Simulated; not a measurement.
Runs of the program on NbRh. It takes space group Pmma (No. 51, orthorhombic). Conventional cell: a = 4.510 Å, b = 2.813 Å, c = 4.808 Å, α = 90.00°, β = 90.00°, γ = 90.00°. Rh (site symmetry mm2) has 8 Nb at 2.74 to 2.83 Å and 4 Rh at 2.80 to 2.81 Å as nearest neighbours. Nb (site symmetry mm2) has 8 Rh at 2.74 to 2.83 Å and 4 Nb at 2.81 to 2.85 Å as nearest neighbours.

```tsv
task	level	spin	cell	cutoff (eV)	points for each segment of the path	gap on the mesh (eV)	pressure (GPa)	V0 of scaled cells (Å³/atom)	relaxed volume (Å³/atom)	B0 (GPa)
band structure	PBEsol	SOC, no magnetisation	as given	420	14	none	(a)	-	-	-
relaxation of cell and atoms	PBEsol+D4	off	relaxed	420	-	none	0.0	-	15.20	-
equation of state	r2SCAN	off	as given	500	-	-	-	15.65	-	(b)
equation of state	LDA	off	as given	420	-	-	-	15.04	-	256
relaxation of cell and atoms	PBEsol	off	relaxed	420	-	none	0.0	-	15.40	-
```

Alike in all rows: potentials or basis built-in PAW; k mesh 6 × 9 × 6; smearing fermi-dirac 0.05 eV.

**Question.** Fill in the values left out.

**Answer.** (a) 1.7; (b) 234.

Caveats: the PAW data sets come from PBE, with cores solved anew for the run's functional, which leaves a small shift of forces and pressure (some runs); the plane-wave basis is chosen anew once the cell has moved, so the energies of steps on either side of that aren't comparable (some runs); the cell was scaled at fixed shape and fractional positions, which overstates the stiffness of a crystal with free parameters, most of all of layers and chains (some runs); pairwise dispersion overbinds metals, which lowers pressure and volume (some runs); the PAW data sets were made with another functional, which shifts forces and pressure a little (some runs).

A k mesh can miss the band edges, and rows without SOC leave out spin-orbit coupling on Nb, Rh.

A gap of «none» marks a metal or a gap under the smearing width.

Wall-clock times with 4 atoms in the input: LDA equation of state, 26 s; PBEsol cell relaxation, 43 s; PBEsol+D4 cell relaxation, 49 s; r2SCAN equation of state, 82 s; PBEsol band structure with spin-orbit coupling, 1.7 min. They ran on 2 threads of Arm Neoverse V2 or Intel Xeon Platinum 8488C (Sapphire Rapids). Launch command of the longest: `dft run input.yaml --threads 2 --pin off --max-ram 5632MiB --backend cpu --events-out ev --progress --plain --runs-dir out`. The times give a sense of scale, and aren't a controlled comparison. The hosts were shared with other jobs. The program was a development build.
